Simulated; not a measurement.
**Sr$_{2}$H$_{6}$Ru, a database entry at a rescaled volume**

```
CELL_PARAMETERS angstrom
0.00000 3.86081 3.86081
3.86081 0.00000 3.86081
3.86081 3.86081 0.00000
ATOMIC_POSITIONS crystal
Ru 0.00000 0.00000 0.00000
Sr 0.25000 0.25000 0.25000
Sr 0.75000 0.75000 0.75000
H 0.77700 0.22300 0.22300
H 0.22300 0.77700 0.22300
H 0.22300 0.77700 0.77700
H 0.77700 0.22300 0.77700
H 0.22300 0.22300 0.77700
H 0.77700 0.77700 0.22300
```

Method: PBE, no spin polarisation; PAW, plane waves to 420 eV, 6×6×6 Γ-centred mesh, gaussian occupations (width 0.0254 eV), atoms fixed.

**Question.** Describe some of the short contacts.

**Answer.** Ru–H at 1.72 Å: least valence density 0.67 e/Å³ and ELF 0.36 there. Sr–H at 2.74 Å: least valence density 0.10 e/Å³ and ELF 0.07 there, a closed-shell (ionic or weak) contact. Both are smooth PAW fields, read partly inside the augmentation spheres.

**Question.** Which atom feels the largest force, and which way?

**Answer.** The largest is on H9 (and as large on other atoms): 0.06 eV/Å, components (0.00, 0.00, -0.06). It makes 180° with the line to a nearest neighbour, Ru1 at 1.72 Å, pointing away from it.

**Question.** How is the charge shared?

**Answer.** Bader charges in e: Sr +1.47, Ru -0.02, H -0.49. In the mean Sr gives up most and H takes most.

**Question.** What is the formation energy?

**Answer.** -0.58 eV an atom against the elements' usual phases (free molecules for gases, crystals otherwise, with no correction for O₂ or N₂), so it is bound against them; other compounds may still compete. Relaxing would lower it.

**Question.** What is the band gap?

**Answer.** The gap is 2.18 eV, indirect (the least direct gap found is 2.21 eV).

Origin: a database entry at a rescaled volume.

Run time: the run behind this (9 atoms in its input) took 63 s of wall time on one thread (processor not recorded). The program was a development build.
